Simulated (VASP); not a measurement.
The system is TaSe2.

```
Ta Se
1.0
     3.43000    0.00000    0.00000
    -1.71500    2.97047    0.00000
     0.00000    0.00000   12.71000
Ta Se
2 4
Direct
  0.00000 0.00000 0.25000
  0.00000 0.00000 0.75000
  0.33333 0.66667 0.11800
  0.66667 0.33333 0.61800
  0.33333 0.66667 0.38200
  0.66667 0.33333 0.88200
```

Base run:

| Property | Result |
| --- | --- |
| Program | VASP 6.6.1 |
| Functional | PBEsol |
| Potentials or basis | VASP PAW PBE potentials, release 64 (Ta_pv, Se) |
| Cutoff | 520 eV |
| k mesh | 8 × 8 × 2 |
| Occupations | gaussian, width 0.05 eV |
| Spin | collinear spin, antiferromagnetic start |
| Starting moments | [0.5, -0.5, 0.0, 0.0, 0.0, 0.0] μB |
| Hubbard terms | Ta d U = 2 eV |

Its results: band gap on the k mesh none (metal or under the smearing width); pressure 1.1 GPa; net moment 0.00 μB per cell; site moments Ta +0.33, -0.33; Se +0.01, -0.01 μB; largest force 0.077 eV/Å.

Problem. The run is repeated on the same cell with these changes: spin from collinear spin, antiferromagnetic start to collinear spin, ferromagnetic start; moments at the start from [0.5, -0.5, 0.0, 0.0, 0.0, 0.0] to [0.5, 0.5, 0.0, 0.0, 0.0, 0.0]. What comes out?

Solution. Band gap on the k mesh none (metal or under the smearing width); pressure 0.8 GPa; net moment 0.52 μB per cell; site moments Ta +0.15; Se +0.01 μB; largest force 0.063 eV/Å.

Caveats: the PAW data sets were made with another functional, which shifts forces and pressure a little; this functional lacks dispersion, which binds the layers, so the pressure and a relaxed spacing across them are unreliable.

Cost: of two timed runs behind this (PBEsol+U single point; inputs of 6 atoms), the shorter needed 3.2 min of wall time and the longer 3.4 min, on one MPI rank of Intel Xeon Platinum 8488C (Sapphire Rapids). Launch command: `mpirun -np 1 vasp_std > vasp.out`. The hosts were shared with other jobs, which can slow a run.
